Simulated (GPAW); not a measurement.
Wanted: an ASE script for a GPAW 26.7.0 run.

```yaml
Task: atomic charges
Functional: LDA
Potentials_or_basis: the program's PAW data sets (release 1.2.1) made for this functional
Cutoff: 600 eV
Basis: pw
k_mesh: 7 × 7 × 7
Occupations: gaussian, width 0.05 eV
Spin: no spin polarisation
Maxiter: 150
older_calculator_legacy_gpaw: yes
```

The structure of SrTe lies in POSCAR:

```
SrTe
1.0
    4.0879160000      0.0000000000      0.0000000000
    0.0000000000      4.0879160000      0.0000000000
    0.0000000000      0.0000000000      4.0879160000
Te Sr
1 1
Direct
    0.5000000000      0.5000000000      0.5000000000
    0.0000000000      0.0000000000      0.0000000000
```

The cell comes from a database or a generator and needn't be the stable form of this composition.

One way to write it, as run:

run.py

```python
import numpy as np
from ase.dft.bandgap import bandgap
from ase.io import read, write
from ase.units import Bohr, GPa
from gpaw import GPAW, PW
from gpaw.analyse.hirshfeld import HirshfeldPartitioning

atoms = read('POSCAR')

calc = GPAW(mode=PW(600),
            xc='LDA',
            kpts={'size': (7, 7, 7), 'gamma': True},
            occupations={'name': 'methfessel-paxton', 'order': 0, 'width': 0.05},
            nbands=16,
            convergence={'density': 1e-05, 'energy': 1e-05},
            maxiter=150,
            legacy_gpaw=True,
            txt='gpaw.txt')
atoms.calc = calc
energy = atoms.get_potential_energy()
forces = atoms.get_forces()
stress = atoms.get_stress()
calc.write('gs.gpw')
write('result.traj', atoms)
print(f'Energy: {energy:.6f} eV')
print('Forces (eV/A):')
print(forces.round(4))
print('Stress (GPa):', (stress / GPa).round(3))
print('Fermi level:', round(calc.get_fermi_level(), 4), 'eV')
print(f'Gap: {bandgap(calc)[0]:.4f} eV, direct: {bandgap(calc, direct=True)[0]:.4f} eV')

hirshfeld = HirshfeldPartitioning(calc)
print('Hirshfeld charges:', *np.round(hirshfeld.get_charges(), 4))
print('Hirshfeld volume ratios:', *np.round(hirshfeld.get_effective_volume_ratios(), 4))

# fields on the real-space grid
write('density.cube', atoms, data=calc.get_pseudo_density() * Bohr**3)
write('potential.cube', atoms, data=calc.get_electrostatic_potential())
```

Potentials or basis: the program's PAW data sets (release 1.2.1) made for this functional, pw.

Run with:

```bash
$ OMP_NUM_THREADS=1 python run.py
```

Results of the run:

```json
{"Pressure": "-3.2 GPa", "Band gap on the k mesh": "0.77 eV, direct", "Hirshfeld charges": "Te -0.20; Sr +0.20 e"}
```

Caveat: spin-orbit coupling is left out, which moves the levels of the heavy elements; an odd mesh through Γ misses points on the zone boundary, where band edges often lie.

It took 4.8 s on 1 thread of AMD EPYC 9R45 96-Core Processor (Zen 5) (shared host), peak memory 0.23 GiB.
